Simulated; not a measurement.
Theory: DFT PBE, scalar-relativistic, plane waves, PAW. All cells share a 420 eV cutoff and Γ-centred k meshes spaced at most about 0.3 Å⁻¹ (about 0.25 or finer for metals, 2π included). No spin polarisation in the final relaxations.

Temperature and zero-point effects are left out. Lower structures may exist.

Question: Order these relaxed structures of Hf3Ge by energy, lowest first, with the energy over the lowest of them.
A.

```
CELL_PARAMETERS angstrom
3.18415 0.00000 0.00000
-1.59207 2.75755 0.00000
0.00000 0.00000 9.57700
ATOMIC_POSITIONS crystal
Hf 0.66667 0.33333 0.50000
Hf 0.33333 0.66667 0.76447
Hf 0.33333 0.66667 0.23553
Ge 0.66667 0.33333 0.00000
```

B.

```
CELL_PARAMETERS angstrom
-2.09374 2.09374 4.64381
2.09374 -2.09374 4.64381
2.09374 2.09374 -4.64381
ATOMIC_POSITIONS crystal
Hf 0.75000 0.25000 0.50000
Hf 0.25000 0.75000 0.50000
Hf 0.50000 0.50000 0.00000
Ge 0.00000 0.00000 0.00000
```

C.

```
CELL_PARAMETERS angstrom
5.82817 0.00000 0.00000
-2.91409 5.04735 0.00000
0.00000 0.00000 2.97355
ATOMIC_POSITIONS crystal
Hf 0.50000 0.00000 0.00000
Hf 0.00000 0.50000 0.00000
Hf 0.50000 0.50000 0.00000
Ge 0.00000 0.00000 0.00000
```

Answer: B (0 meV/atom), A (67 meV/atom), C (520 meV/atom). Forms: B TiAl3 (D0_22) type, I4/mmm; A Hf and Ge ordered on hcp sites, P-6m2; C P6/mmm. Counting Hf atoms around Ge (those within 1.25 times the shortest such distance or 1.15 times the sum of covalent radii): B has Ge 12; A has Ge 6; C has Ge 6.

Spin–orbit coupling, which can matter for Hf, is left out. The I4/mmm cell at 20.4 Å³/atom was relaxed from a Materials Project cell. Cells relaxed within their symmetry can be saddle points. Some types were kept out of the candidates beforehand, so the set may lack a known form.

Time and hardware: 3 of the runs behind this (PBE cell relaxation; inputs of 4 atoms) needed 4.7 to 7.6 min of wall time each, on one thread of Intel Xeon at 2.7 GHz. Launch command: `dft run input.yaml --threads 1 --pin off --max-ram 2560MiB --backend cpu --events-out ev --progress --plain --runs-dir out`. The hosts were shared, so the times are rough. The program was a development build.
